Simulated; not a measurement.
# ZnSe under pressure: fit and missing row

ZnSe, P6_3mc, a = 3.999 Å, c = 6.571 Å. This isn't the usual stable structure of the compound. The program: r2SCAN, PAW, 500 eV, Γ-centred 12×12×4 mesh on 4 atoms, Gaussian smearing 0.02 eV; no spin polarisation. Cell and atoms are relaxed at each pressure, and no other structure is tried; the real crystal is known to change phase within this range, so the rows at high pressure are metastable.

| V (Å³/atom) | P (GPa) |
| --- | --- |
| ? | 59.99 |
| 17.534 | 30.00 |
| 19.355 | 15.00 |
| 20.610 | 7.99 |
| 21.816 | 3.00 |
| 22.749 | 0.02 |
| 23.958 | -2.98 |

Problem. Take V0 = 22.749 Å³/atom, count pressures from its P0 = 0.02 GPa, fit the third-order Birch–Murnaghan form to the other rows, and predict the missing volume.

Solution. With the Eulerian strain f = ½[(V0/V)^(2/3) − 1] and y = (P − P0)/[3f(1 + 2f)^(5/2)], the form is the line y = B0 + 1.5 B0 (B0′ − 4) f. Rows (f, y): 0.09478, 68.3; 0.05686, 67.1; 0.03402, 66.2; 0.01416, 65.4; -0.01697, 64.2. Means f = 0.03657, y = 66.240; Σ(Δf)² = 0.007175, ΣΔfΔy = 0.2655; the slope is their ratio. y = 64.89 + 37.00 f GPa, so B0 = 64.9 GPa and B0′ = 4 + 2 × (37.00)/(3 × 64.89) = 4.38. P = 59.99 GPa is met at f = 0.14835 (y = 70.38), so V = V0 (1 + 2f)^(−3/2) = 15.407 Å³/atom. The run gave 15.350 Å³/atom, so the fit is 0.057 Å³/atom too high, 0.66 % of the span of the series, against an rms of 0.002 Å³/atom on the fitted rows. The row lies outside the fitted range. A fourth-order term fitted to the same rows gives P = 60.62 GPa at this row's volume (the line 61.06, the run 59.99), which recovers part of the miss.

The mesh isn't the same in all rows (12×12×4, 12×12×6).

Cost: 7 runs of about 8.9 core-minutes in all, on Intel Xeon 6975P-C (Granite Rapids) (shared hosts).